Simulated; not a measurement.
How much do the gradients of Sr3ZnIrO6 depend on the method?

Cell: a Materials Project structure (computed, not necessarily an observed phase), atoms as given.

Space group R-3c:H (No. 167); a = 9.6860, c = 11.4198 Å, γ = 120.00°.

| site | Wyckoff | site symmetry | x | y | z |
| --- | --- | --- | --- | --- | --- |
| Sr | 18e | .2 | 0.0290 | 0.3333 | 0.5833 |
| Zn | 6a | 32 | 0.0000 | 0.0000 | 0.7500 |
| Ir | 6b | -3. | 0.0000 | 0.0000 | 0.5000 |
| O | 36f | 1 | 0.8385 | 0.3520 | 0.4461 |

One atom of each set is listed; the run and its k-mesh use a cell of 22 atoms with edges of 6.76, 6.76, 6.76 Å.

First run. Level of theory: DFT, PBE, plane waves and PAW, scalar-relativistic, collinear spin, 420 eV cutoff, Γ-centred 5×5×5 k-points, Fermi–Dirac smearing 0.05 eV. Start moments as typed (μB): 1 on each Ir, none on the rest.

```csv
site,V_zz (10²¹ V/m²),η,m (μB)
Sr,3.42,0.01,0.00
Zn,-3.36,0.00,0.01
Ir,-4.34,0.00,0.43
O,6.61,0.66,0.06
```

Second run. The same atoms and settings, except that the functional is r2SCAN and the cutoff is 500 eV.

Question: Given the first result, estimate the second.

Answer: 

```tsv
site	V_zz	η	change of V_zz	m (μB)
Sr	3.44	0.06	+0.02	0.00
Zn	-3.44	0.00	-0.08	0.00
Ir	-10.81	0.00	-6.47	0.45
O	6.70	0.58	+0.09	0.06
```

The largest change of V_zz is on Ir, from -4.34 to -10.81. In per cent, |V_zz| changes by 0 on Sr, +3 on Zn, +149 on Ir, +1 on O (all sites that start above 2). The absolute magnetisation of the cell goes from 2.0 to 2.2 μB.

The run finds no gap above 0.1 eV (a metal, or nearly one), so the gradients can move by 10 % or more with the k-mesh. Spin–orbit coupling is left out, which by the program's warning shifts gradients at and beside heavy atoms such as Ir by some per cent, and by up to a factor of two. Semilocal functionals can leave a metal where correlation in the d or f shell opens a gap in the real compound, and that would change the values at and beside Ir. All moments are parallel here, as the start or the cell imposes; many such compounds order antiparallel, where fields and spin densities carried over to other atoms largely cancel. The magnetic order is the one that the run reached from its start moments, not necessarily the measured one (the real compound may not order at all).
For the second run: At this cell the principal stresses reach 6 GPa in size with r2SCAN, which can matter for small gradients. The largest force is 0.3 eV/Å, so the atoms aren't at the calculated equilibrium and relaxing them would move these values. The program didn't check the stability of this electronic state in full, so a lower one may lie near. With these PAW files V_zz is typically within 2 to 3 % of all-electron values, but misses above 10 % occur on Zn.

Cost: of two timed runs behind this (inputs of 22 atoms), the shorter took 3.3 min of wall time and the longer 7.7 min, on one thread of Arm Neoverse V2. Launch command: `dft run input.yaml --threads 1 --pin off --max-ram 3072MiB --backend cpu --events-out ev --progress --plain --runs-dir out`. The hosts were shared, so the times are rough. The program was a development build.
